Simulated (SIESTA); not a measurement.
# Ni in SIESTA: the effect of basis

Ni:

```
CELL_PARAMETERS angstrom
0.00000 1.73757 1.73757
1.73757 0.00000 1.73757
1.73757 1.73757 0.00000
ATOMIC_POSITIONS crystal
Ni 0.00000 0.00000 0.00000
```

Alike in all runs:

* Program: SIESTA 5.4.2
* Task: single point
* Functional: PBE
* Potentials or basis: PseudoDojo 0.4 standard (PBE files)
* Grid cutoff: 800 Ry
* Energy shift: 0.003 Ry
* k mesh: 9 × 9 × 9
* Occupations: fermi-dirac, width 0.05 eV
* Spin: collinear spin, ferromagnetic start
* Starting moments: [1.0] μB

| basis | pressure (GPa) | moment (μB) |
| --- | --- | --- |
| SZ | 42.6 | 0.48 |
| SZP | ? | ? |
| DZ | -4.4 | 0.53 |
| DZP | 7.6 | 0.51 |
| DZDP | 7.1 | 0.51 |
| TZP | 6.5 | 0.51 |
| TZDP | 7.5 | 0.51 |

Task: What does the run with basis SZP give?

Result: Pressure 17.0 GPa; moment 0.57 μB.

Caveats: short orbitals over semicore shells can move pressures by several GPa; the basis of atomic orbitals isn't converged, which shifts pressures, moduli and gaps; the basis has no polarisation orbitals (some runs); the pressure on the cell as given is tens of GPa (some runs).

Cost: 7 timed runs behind this (PBE single point) needed 5.4 to 70 s of wall time each (median 26 s), on one thread of Intel Xeon 6975P-C (Granite Rapids). Launch command of the longest: `siesta Ni.fdf > Ni.out 2>&1`. The hosts were shared with other jobs, which can slow a run.
